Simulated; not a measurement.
## Hf₂S: enthalpy against pressure

Hf₂S, P6_3/mmc, a = 3.388 Å, c = 11.805 Å. The structure is a Materials Project entry; whether it is the stable form wasn't checked. The program: PBE, PAW, 420 eV, Γ-centred 12×12×4 mesh on 6 atoms, Gaussian smearing 0.10 eV; no spin polarisation. Cell and atoms are relaxed at each pressure, and no other structure is tried, so the rows at high pressure may lie past a change of phase. y is the enthalpy over the state at zero pressure; there V0 = 19.560 Å³/atom. The pressures are the targets, met within 0.03 GPa.

| P (GPa) | y (eV/atom) |
| --- | --- |
| -2.0 | -0.2460 |
| 0.0 | 0.0000 |
| 2.0 | 0.2423 |
| 5.0 | 0.5993 |
| 10.0 | ? |
| 20.0 | 2.2885 |
| 40.0 | 4.3555 |

Fit y = c1 P + c2 P² + c3 P³ to the other rows, say what c1 and c2 mean, and predict the missing value.

Least squares on the rows shown. y = 0.12198 P − 0.00042867 P² + 2.5313×10⁻⁶ P³. Since dH/dP = V, c1 is V0: 0.12198 eV/GPa × 160.2 = 19.541 Å³ against 19.560; c2 = −V0/(2B0) gives B0 = 142 GPa, where a Birch–Murnaghan fit to the volumes of the same runs (not shown) gives 130 GPa: a cubic over this range folds the higher terms into c2. At P = 10.0 the fit asked for gives 1.1795 eV/atom. The run gave 1.1788 eV/atom, so the fit is 0.0007 eV/atom too high, 0.015 % of the span of the series, against an rms of 0.0002 eV/atom on the fitted rows. With a term in P⁴ added, a fit to the same known rows predicts 1.1787 eV/atom, so most of the miss is curvature that the known rows already hold.

Spin–orbit coupling is left out, which can shift energies with elements as heavy as these.

Run times: 7 of the runs behind this (inputs of 6 atoms) needed 2.4 to 4.1 min of wall time each (median 2.8 min), on one thread of Arm Neoverse V1 or Intel Xeon Platinum 8175M (Skylake/Cascade Lake). Among them: PBE cell relaxation, 4.1 min. Launch command: `dft run input.yaml --threads 1 --pin off --max-ram 2560MiB --backend cpu --events-out ev --progress --plain --runs-dir out`. The hosts were shared with other jobs. The program was a development build.
